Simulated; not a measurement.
Input of a run:

The input input.yaml:

```yaml
crystal:
  lattice:
    - [-2.0306114045, 2.0306114045, 6.530150366]
    - [2.0306114045, -2.0306114045, 6.530150366]
    - [2.0306114045, 2.0306114045, -6.530150366]
  atoms:
    - { symbol: Ba, position: [0.0, 0.0, 0.0] }
    - { symbol: Rh, position: [0.25, 0.75, 0.5] }
    - { symbol: Rh, position: [0.75, 0.25, 0.5] }
    - { symbol: As, position: [0.64524083, 0.64524083, 0.0] }
    - { symbol: As, position: [0.35475917, 0.35475917, 0.0] }
hamiltonian:
  xc: pbe
  pseudopotentials: { kind: paw }
kpoints:
  mp_grid: { grid: [9, 9, 9] }
  band_path:
    path:
      - [[0.0, 0.0, 0.0], [0.0, 0.0, 0.5], [-0.048347863, 0.048347863, 0.5], [-0.2741739315, 0.2741739315, 0.2741739315], [0.0, 0.0, 0.0], [0.5, 0.5, -0.5], [0.2741739315, 0.7258260685, -0.2741739315], [0.0, 0.5, 0.0], [0.25, 0.25, 0.25], [0.5, 0.5, -0.048347863], [0.5, 0.5, -0.5]]
      - [[0.0, 0.0, 0.5], [0.25, 0.25, 0.25]]
    npoints: 14
scf:
  occupations: { method: fermi_dirac, width: 0.05 }
  n_extra_bands: 12
output:
  forces: true
  stress: true
  eigenvalues: true
  fatbands: false
```

Potentials or basis: built-in PAW.

Run with:

```sh
$ dft run input.yaml --threads 2 --pin off --max-ram 5632MiB --backend cpu --events-out ev --progress --plain --runs-dir out
```

Problem. Predict the pressure.

Solution. 1.5 GPa.

Problem. Estimate the band gap on the k mesh.

Solution. None (metal or under the smearing width).

Problem. Predict the largest force.

Solution. 0.375 eV/Å.

Levels at the corners of the path, in eV from the Fermi level:
| point | band 34 | band 35 | band 36 | band 37 | band 38 | band 39 | band 40 | band 41 |
| --- | --- | --- | --- | --- | --- | --- | --- | --- |
| Γ | -1.30 | -0.87 | -0.87 | -0.15 | 0.22 | 1.93 | 1.93 | 2.20 |
| X | -1.94 | -1.88 | -1.77 | -1.77 | -1.30 | 0.18 | 0.36 | 3.26 |
| Y | -2.08 | -1.94 | -1.78 | -1.58 | -1.27 | 0.24 | 0.37 | 3.35 |
| S | -2.61 | -2.43 | -1.87 | 0.08 | 0.53 | 1.47 | 1.53 | 1.75 |
| Γ | -1.30 | -0.87 | -0.87 | -0.15 | 0.22 | 1.93 | 1.93 | 2.20 |
| Z | -1.16 | -0.77 | -0.56 | -0.56 | -0.15 | 0.85 | 1.99 | 1.99 |
| S1 | -2.61 | -2.43 | -1.87 | 0.08 | 0.53 | 1.47 | 1.53 | 1.75 |
| N | -2.70 | -2.33 | -2.14 | 0.29 | 0.54 | 0.77 | 1.63 | 2.33 |
| P | -1.97 | -1.77 | -1.77 | -1.64 | -1.64 | 0.29 | 0.29 | 3.81 |
| Y1 | -2.08 | -1.94 | -1.78 | -1.58 | -1.27 | 0.24 | 0.37 | 3.35 |
| Z | -1.16 | -0.77 | -0.56 | -0.56 | -0.15 | 0.85 | 1.99 | 1.99 |
| X | -1.94 | -1.88 | -1.77 | -1.77 | -1.30 | 0.18 | 0.36 | 3.26 |
| P | -1.97 | -1.77 | -1.77 | -1.64 | -1.64 | 0.29 | 0.29 | 3.81 |

Caveat: spin-orbit coupling is left out, which moves the levels of the heavy elements.

Timing: the PBE band structure behind this (5 atoms in its input) needed 11 s of wall time on 2 threads of Intel Xeon 6975P-C (Granite Rapids), with a peak memory of 0.68 GiB. The host was shared, so the time is rough. The program was a development build.
